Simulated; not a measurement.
## Trial inputs on HfPbO$_{3}$

The reference input for the program (plane-wave DFT with PAW):

```yaml
crystal:
  lattice:
    - [4.155481, 0.0, 0.0]
    - [0.0, 4.155481, 0.0]
    - [0.0, 0.0, 4.155481]
  atoms:
    - { symbol: Hf, position: [0.5, 0.5, 0.5] }
    - { symbol: Pb, position: [0.0, 0.0, 0.0] }
    - { symbol: O, position: [0.0, 0.5, 0.5] }
    - { symbol: O, position: [0.5, 0.0, 0.5] }
    - { symbol: O, position: [0.5, 0.5, 0.0] }
basis:
  ecutwfc: 420
kpoints:
  mp_grid: { grid: [6, 6, 6] }
hamiltonian:
  xc: pbe
scf:
  occupations: { method: gaussian, width: 0.1 }
output:
  forces: true
  stress: true
  eigenvalues: true
```

Command:

```bash
dft run input.yaml --threads 1 --pin off --max-ram 1331MiB --backend cpu --events-out ev --progress --plain --runs-dir out
```

The run converges in 7 SCF iterations on 20 irreducible k-points: pressure 1.24 GPa, gap on the sampled k-points 2.42 eV.

Settings here are deliberately varied, not converged. Each trial's input is given as a difference from the reference's; energies are extrapolated to zero smearing where there is one, and pressure is positive in compression. Charged cells sit in a uniform background, and their pressures hang on that convention.

Question: Trial 1 (volume scaled):

```diff
 crystal:
   lattice:
-    - [4.155481, 0.0, 0.0]
-    - [0.0, 4.155481, 0.0]
-    - [0.0, 0.0, 4.155481]
+    - [4.1078414839, 0.0, 0.0]
+    - [0.0, 4.1078414839, 0.0]
+    - [0.0, 0.0, 4.1078414839]
+total_charge: 1
 kpoints:
-  mp_grid: { grid: [6, 6, 6] }
+  mp_grid: { grid: [5, 4, 5] }
```

What does the program give?

Answer: The run converges in 10 SCF iterations on 18 irreducible k-points: pressure 16.18 GPa (with the neutralising background of the charged cell), no gap. It warns that the mesh lowers the symmetry.

Question: Trial 2:

```diff
+total_charge: 0.1
 scf:
-  occupations: { method: gaussian, width: 0.1 }
+  occupations: { method: methfessel_paxton, width: 0.79 }
+  max_iter: 80
+  convergence: { dr2_threshold: "1e-11 eV" }
```

How does this run end?

Answer: The run converges in 10 SCF iterations on 20 irreducible k-points: pressure 2.09 GPa (with the neutralising background of the charged cell), no gap.

Question: Trial 3:

```diff
 kpoints:
-  mp_grid: { grid: [6, 6, 6] }
+  mp_grid: { grid: [2, 2, 2], shift: [0.5, 0.5, 0] }
+relax:
+  adjacent_minimum: "off"
+  f_tol: 0.009
+  max_steps: 5
+  cell: { fix: [shape] }
```

What happens?

Answer: The relaxation ends after 4 steps and 26 SCF iterations, 0.08 meV per atom in free energy above its start, at 14.40 Å³/atom: energy 38.4 meV per atom below the reference, pressure 0.02 GPa, gap on the sampled k-points 4.27 eV. It warns that the mesh lowers the symmetry.

Question: Trial 4:

```diff
 basis:
+  ecutrho_ratio: 10
 kpoints:
-  mp_grid: { grid: [6, 6, 6] }
+  mp_grid: { grid: [1, 1, 1] }
 scf:
+  eigensolver: { mixed_precision: false }
+  max_iter: 57
```

What does the program give?

Answer: The run converges in 9 SCF iterations on 1 irreducible k-point: energy 2.23 eV per atom above the reference, pressure 19.39 GPa, gap on the sampled k-points 2.34 eV.

Question: Trial 5 (volume scaled):

```diff
 crystal:
   lattice:
-    - [4.155481, 0.0, 0.0]
-    - [0.0, 4.155481, 0.0]
-    - [0.0, 0.0, 4.155481]
+    - [4.3409979897, 0.0, 0.0]
+    - [0.0, 4.3409979897, 0.0]
+    - [0.0, 0.0, 4.3409979897]
 basis:
-  ecutwfc: 420
+  ecutwfc: 270
+  precision: f64
 kpoints:
-  mp_grid: { grid: [6, 6, 6] }
+  mp_grid: { grid: [2, 2, 2], shift: [0, 0, 0.5] }
 scf:
+  mixing: { preconditioner: ldos }
+  initial_density: { chi_scale: 0, normalization: atom }
+  max_iter: 53
```

What happens?

Answer: The run converges in 10 SCF iterations on 3 irreducible k-points: energy 897 meV per atom above the reference, pressure -15.63 GPa, gap on the sampled k-points 2.95 eV. It warns that the cutoff lies under the recommended one, 420 eV for these potentials; that the mesh lowers the symmetry.

Question: Trial 6:

```diff
 basis:
-  ecutwfc: 420
+  ecutwfc: 160
 hamiltonian:
+  hubbard:
+    sites: [{ species: Hf, l: d, u: 4.5, j: 0.94 }]
+    projectors: atomic
 scf:
-  occupations: { method: gaussian, width: 0.1 }
+  occupations: { method: fermi_dirac }
+  mixing: { preconditioner: kerker }
+  initial_density: { chi_scale: 0, normalization: atom }
+  max_iter: 59
```

What does the program give?

Answer: The run converges in 9 SCF iterations on 20 irreducible k-points: pressure 4.65 GPa (unreliable at so low a cutoff), gap on the sampled k-points 1.00 eV. It warns that the cutoff lies under the recommended one, 420 eV for these potentials. Under a U the state reached may not be the lowest.

Question: Trial 7:

```diff
 basis:
-  ecutwfc: 420
+  ecutwfc: "13 Ha"
 scf:
-  occupations: { method: gaussian, width: 0.1 }
+  occupations: { method: fixed }
```

What does the program give?

Answer: The run converges in 7 SCF iterations on 20 irreducible k-points: energy 45.2 meV per atom above the reference, pressure 1.27 GPa, gap on the sampled k-points 2.42 eV. It warns that the cutoff lies under the recommended one, 420 eV for these potentials.

Question: Trial 8:

```diff
 crystal:
+  symmetry: { detect: false }
 basis:
+  precision: f64
 hamiltonian:
-  xc: pbe
+  xc: blyp
```

What does the program give?

Answer: The run converges in 7 SCF iterations on 112 irreducible k-points: pressure 5.92 GPa, gap on the sampled k-points 2.51 eV.

Wall times with 5 atoms in the input: PBE+U single point, 1.1 s; PBE single point (6 runs), 0.81 to 3.2 s each; PBE cell relaxation, 2.9 s; BLYP single point, 18 s. They ran on one thread (processor not recorded). This isn't a like-for-like benchmark. The program was a development build.
